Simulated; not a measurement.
Crystal: CuO.

```
Cu O
1.0
     4.16094    0.00000    0.00000
     0.00000    4.16094    0.00000
     0.00000    0.00000    3.88764
Cu O
3 3
Direct
  0.50000 0.00000 0.50000
  0.00000 0.50000 0.50000
  0.00000 0.00000 0.00000
  0.00000 0.00000 0.50000
  0.50000 0.00000 0.00000
  0.00000 0.50000 0.00000
```

Measurements of this composition are mostly on another form, of space group No. 15.

```yaml
Program: an electronic-structure code
Task: relaxation of cell and atoms
Functional: LDA
Potentials_or_basis: built-in PAW
Cutoff: "420 eV (not typed: the program's choice for these potentials)"
k_mesh: 7 × 7 × 7
Occupations: fermi-dirac, width 0.05 eV
Spin: no spin polarisation
```

At the start: volume 11.22 Å³/atom.

**Question.** Where does the relaxation end?

**Answer.** It ends after 8 steps and the volume is 10.37 Å³/atom (-7.6 %); space group P4/mmm (No. 123, to 0.05 Å).

The path:
```tsv
step	energy change (eV)	largest force (eV/Å)	volume (Å³)
1	0.0000	0.0000	67.31
2	-0.1459	0.0000	64.89
3	-0.2082	0.0000	62.15
4	-0.2074	0.0000	62.45
5	-0.2074	0.0000	62.45
6	-0.1882	0.0000	62.45
7	-0.1898	0.0000	62.22
8	-0.1885	0.0000	62.22
```

Final structure:
```yaml
crystal:
  lattice:
    - [4.04269, 0.00000, 0.00000]
    - [0.00000, 4.04269, 0.00000]
    - [0.00000, 0.00000, 3.80717]
  atoms:
    - { symbol: Cu, position: [0.50000, 0.00000, 0.50000] }
    - { symbol: Cu, position: [0.00000, 0.50000, 0.50000] }
    - { symbol: Cu, position: [0.00000, 0.00000, 0.00000] }
    - { symbol: O, position: [0.00000, 0.00000, 0.50000] }
    - { symbol: O, position: [0.50000, 0.00000, 0.00000] }
    - { symbol: O, position: [0.00000, 0.50000, 0.00000] }
```

Caveat: the plane-wave basis is chosen anew once the cell has moved, so the energies of steps on either side of that aren't comparable; the pressure holds a Pulay correction of +0.9 GPa for the finite cutoff; an odd number of electrons without spin polarisation forces a metal; a magnetic or distorted state may lie lower; the run has no spin polarisation; the PAW data sets come from PBE, with cores solved anew for the run's functional, which leaves a small shift of forces and pressure.

Time and hardware: the LDA cell relaxation behind this (6 atoms in its input) took 32 s of wall time on 2 threads of AMD EPYC 7R13 (Zen 3), with a peak memory of 0.44 GiB. The command was `dft run input.yaml --threads 2 --pin off --max-ram 5632MiB --backend cpu --events-out ev --progress --plain --runs-dir out`. The host was shared with other jobs. The program was a development build.
